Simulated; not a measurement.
## A point defect in Ta$_{2}$O$_{5}$

Computed with DFT PBEsol, scalar-relativistic, plane waves, PAW. Settings: 420 eV cutoff, 2×2×2 k-mesh, Gaussian smearing of 0.01 eV, collinear spin.

Host crystal, relaxed:

```
CELL_PARAMETERS angstrom
3.83938 0.00000 -0.02739
0.00000 3.85982 0.00000
-1.86453 0.00000 6.51732
ATOMIC_POSITIONS crystal
Ta 0.64637 0.00000 0.79215
Ta 0.35363 0.00000 0.20785
O 0.65055 0.50000 0.79907
O 0.34945 0.50000 0.20093
O 0.18550 0.00000 0.87029
O 0.81450 0.00000 0.12971
O 0.50000 0.00000 0.50000
```

Supercell of 28 atoms, rows in host cell vectors: 2 0 0; 0 2 0; 0 -1 1. Atoms relax at the host's cell, keeping the symmetry that the supercell leaves at the site. The cell is small, so energies carry finite-size errors of tenths of an eV. The host's Kohn–Sham gap is 2.16 eV. Atoms are taken from and returned to the elements' standard states.

Spin-orbit coupling is left out, which matters for the bands and energies of heavy elements.

The defect is a foreign atom on an O site at (0.651, 0.500, 0.799) of the host cell.

| charge | E_f at the valence band top (eV) | moment (μB) | largest move (Å) | atoms near the site |
| --- | --- | --- | --- | --- |
| 0 | 5.26 | 1.00 | 0.32 | 2 Ta at 1.99 Å, 2 O at 2.59 Å, 2 O at 2.71 Å, 2 O at 3.00 Å |

(1) Which element is it? Judge by the nearest distance in charge 0 and covalent radii.
A. Si
B. Sr
C. N
D. Ge
E. Cl

## Answers

(1) C. The nearest neighbour is Ta at 1.99 Å, and the summed covalent radii with Ta are 2.72 Å for Cl, 2.90 Å for Ge, 2.41 Å for N, 2.81 Å for Si, 3.65 Å for Sr, so N fits best. Bonds can miss such sums by a tenth of an ångström or more.

Run times: 5 of the runs behind this took 1.2 s to 6.8 min of wall time each (median 4.8 s), on 1 to 4 threads of Arm Neoverse V1 (where recorded). For example: PBEsol single point, 8.7 s on 4 threads; PBEsol relaxation, 6.8 min on 4 threads. The times give a sense of scale, and aren't a controlled comparison. Some machines were shared, so the times are rough. The program was a development build.
